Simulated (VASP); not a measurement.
# GaAs: stacking-fault energies

GaAs, F-43m (no. 216), 14 atoms in the cell. PBE, tilted supercell; PAW potentials As, Ga_d (PBE set).

Layers: 7; Slip plane: (111); Slip vector: 1/6<112>.

## Input

INCAR.step1:
```
SYSTEM = GaAs
PREC = Accurate
ENCUT = 430
EDIFF = 1E-7
ISMEAR = 0
SIGMA = 0.05
ALGO = Normal
LREAL = .False.
LASPH = .True.
NELM = 100
LWAVE = .False.
LCHARG = .False.
IBRION = 2
NSW = 30
ISIF = 3
EDIFFG = -0.005
KPAR = 4
```

INCAR.step2:
```
SYSTEM = GaAs
PREC = Accurate
ENCUT = 460
EDIFF = 1E-6
ISMEAR = 0
SIGMA = 0.05
ALGO = Normal
LREAL = .False.
LASPH = .True.
NELM = 100
LWAVE = .False.
LCHARG = .False.
KPAR = 4
NCORE = 1
```

INCAR.step3, as INCAR.step2 but for:
```
+ IBRION = 2
+ NSW = 20
+ EDIFFG = -0.02
```

KPOINTS.step1:
```
k-points
0
Gamma
  7 7 7
```

KPOINTS.step2:
```
Automatic mesh
0
Gamma
  7 7 1
  0 0 0
```

POSCAR.step1:
```
GaAs
1.0
    0.0000000000      2.8268500000      2.8268500000
    2.8268500000      0.0000000000      2.8268500000
    2.8268500000      2.8268500000      0.0000000000
As Ga
1 1
Direct
    0.2500000000      0.2500000000      0.2500000000
    0.0000000000      0.0000000000      0.0000000000
```

POSCAR.step2:
```
GaAs
1.0
    2.8724089551     -2.8724089551      0.0000000000
    0.0000000000      2.8724089551     -2.8724089551
   14.3620447753     14.3620447753     11.4896358202
As Ga
7 7
Direct
    0.5357142860      0.0714285710      0.1250021430
    0.8214285710      0.6428571430      0.2678592860
    0.1071428570      0.2142857140      0.4107164290
    0.3928571430      0.7857142860      0.5535735710
    0.6785714290      0.3571428570      0.6964307140
    0.9642857140      0.9285714290      0.8392878570
    0.2500000000      0.5000000000      0.9821450000
    0.5714285710      0.1428571430      0.0178592860
    0.8571428570      0.7142857140      0.1607164290
    0.1428571430      0.2857142860      0.3035735710
    0.4285714290      0.8571428570      0.4464307140
    0.7142857140      0.4285714290      0.5892878570
    0.0000000000      0.0000000000      0.7321450000
    0.2857142860      0.5714285710      0.8750021430
```

POSCAR.step3:
```
GaAs
1.0
    2.8724089551     -2.8724089551      0.0000000000
    0.0000000000      2.8724089551     -2.8724089551
   13.8833099494     14.6014121882     11.7290032331
As Ga
7 7
Selective dynamics
Direct
    0.5565479760      0.0818454170      0.1250021430  F F T
    0.8660717860      0.6651787500      0.2678592860  F F T
    0.1755955950      0.2485120830      0.4107164290  F F T
    0.4851194050      0.8318454170      0.5535735710  F F T
    0.7946432140      0.4151787500      0.6964307140  F F T
    0.1041670240      0.9985120830      0.8392878570  F F T
    0.4136908330      0.5818454170      0.9821450000  F F T
    0.5744051190      0.1443454170      0.0178592860  F F T
    0.8839289290      0.7276787500      0.1607164290  F F T
    0.1934527380      0.3110120830      0.3035735710  F F T
    0.5029765480      0.8943454170      0.4464307140  F F T
    0.8125003570      0.4776787500      0.5892878570  F F T
    0.1220241670      0.0610120830      0.7321450000  F F T
    0.4315479760      0.6443454170      0.8750021430  F F T
```

POSCAR.step4:
```
GaAs
1.0
    2.8724089551     -2.8724089551      0.0000000000
    0.0000000000      2.8724089551     -2.8724089551
   13.4045751236     14.8407796011     11.9683706461
As Ga
7 7
Selective dynamics
Direct
    0.5773816670      0.0922622620      0.1250021430  F F T
    0.9107150000      0.6875003570      0.2678592860  F F T
    0.2440483330      0.2827384520      0.4107164290  F F T
    0.5773816670      0.8779765480      0.5535735710  F F T
    0.9107150000      0.4732146430      0.6964307140  F F T
    0.2440483330      0.0684527380      0.8392878570  F F T
    0.5773816670      0.6636908330      0.9821450000  F F T
    0.5773816670      0.1458336900      0.0178592860  F F T
    0.9107150000      0.7410717860      0.1607164290  F F T
    0.2440483330      0.3363098810      0.3035735710  F F T
    0.5773816670      0.9315479760      0.4464307140  F F T
    0.9107150000      0.5267860710      0.5892878570  F F T
    0.2440483330      0.1220241670      0.7321450000  F F T
    0.5773816670      0.7172622620      0.8750021430  F F T
```

POSCAR.step5:
```
GaAs
1.0
    2.8724089551     -2.8724089551      0.0000000000
    0.0000000000      2.8724089551     -2.8724089551
   12.9258402977     15.0801470140     12.2077380590
As Ga
7 7
Selective dynamics
Direct
    0.5982153570      0.1026791070      0.1250021430  F F T
    0.9553582140      0.7098219640      0.2678592860  F F T
    0.3125010710      0.3169648210      0.4107164290  F F T
    0.6696439290      0.9241076790      0.5535735710  F F T
    0.0267867860      0.5312505360      0.6964307140  F F T
    0.3839296430      0.1383933930      0.8392878570  F F T
    0.7410725000      0.7455362500      0.9821450000  F F T
    0.5803582140      0.1473219640      0.0178592860  F F T
    0.9375010710      0.7544648210      0.1607164290  F F T
    0.2946439290      0.3616076790      0.3035735710  F F T
    0.6517867860      0.9687505360      0.4464307140  F F T
    0.0089296430      0.5758933930      0.5892878570  F F T
    0.3660725000      0.1830362500      0.7321450000  F F T
    0.7232153570      0.7901791070      0.8750021430  F F T
```

POSCAR.step6:
```
GaAs
1.0
    2.8724089551     -2.8724089551      0.0000000000
    0.0000000000      2.8724089551     -2.8724089551
   12.4471054719     15.3195144269     12.4471054719
As Ga
7 7
Selective dynamics
Direct
    0.6190490480      0.1130959520      0.1250021430  F F T
    0.0000014290      0.7321435710      0.2678592860  F F T
    0.3809538100      0.3511911900      0.4107164290  F F T
    0.7619061900      0.9702388100      0.5535735710  F F T
    0.1428585710      0.5892864290      0.6964307140  F F T
    0.5238109520      0.2083340480      0.8392878570  F F T
    0.9047633330      0.8273816670      0.9821450000  F F T
    0.5833347620      0.1488102380      0.0178592860  F F T
    0.9642871430      0.7678578570      0.1607164290  F F T
    0.3452395240      0.3869054760      0.3035735710  F F T
    0.7261919050      0.0059530950      0.4464307140  F F T
    0.1071442860      0.6250007140      0.5892878570  F F T
    0.4880966670      0.2440483330      0.7321450000  F F T
    0.8690490480      0.8630959520      0.8750021430  F F T
```

Commands (each step's output is kept before the next begins):
```
cat potpaw_PBE.64/As/POTCAR potpaw_PBE.64/Ga_d/POTCAR > POTCAR
cp INCAR.step1 INCAR
cp KPOINTS.step1 KPOINTS
cp POSCAR.step1 POSCAR
mpirun -np 4 vasp_std > vasp.out
rm WAVECAR CHG
cp INCAR.step2 INCAR
cp KPOINTS.step2 KPOINTS
cp POSCAR.step2 POSCAR
mpirun -np 4 vasp_std > vasp.out
rm WAVECAR CHG
cp INCAR.step3 INCAR
cp POSCAR.step3 POSCAR
mpirun -np 4 vasp_std > vasp.out
rm WAVECAR CHG
cp POSCAR.step4 POSCAR
mpirun -np 4 vasp_std > vasp.out
rm WAVECAR CHG
cp POSCAR.step5 POSCAR
mpirun -np 4 vasp_std > vasp.out
rm WAVECAR CHG
cp POSCAR.step6 POSCAR
mpirun -np 4 vasp_std > vasp.out
```

## Result

- Stable fault (mJ/m²): 54
- Highest of the places run (mJ/m²): 1198
- Fault area a cell (Å²): 14.291

Energy along the slip:

| Share of the slip vector | mJ/m² |
|---|---|
| 0.00 | 0 |
| 0.25 | 725 |
| 0.50 | 1198 |
| 0.75 | 761 |
| 1.00 | 54 |

Limits: the atoms relax along the third lattice vector alone, which leans a little with the slip; the slip tilts the cell and so moves its k mesh: energies under about 10 mJ/m² aren't resolved.

VASP 6.6.1 took 3267 s on 4 cores (Intel Xeon 6975P-C (Granite Rapids)), a shared host.
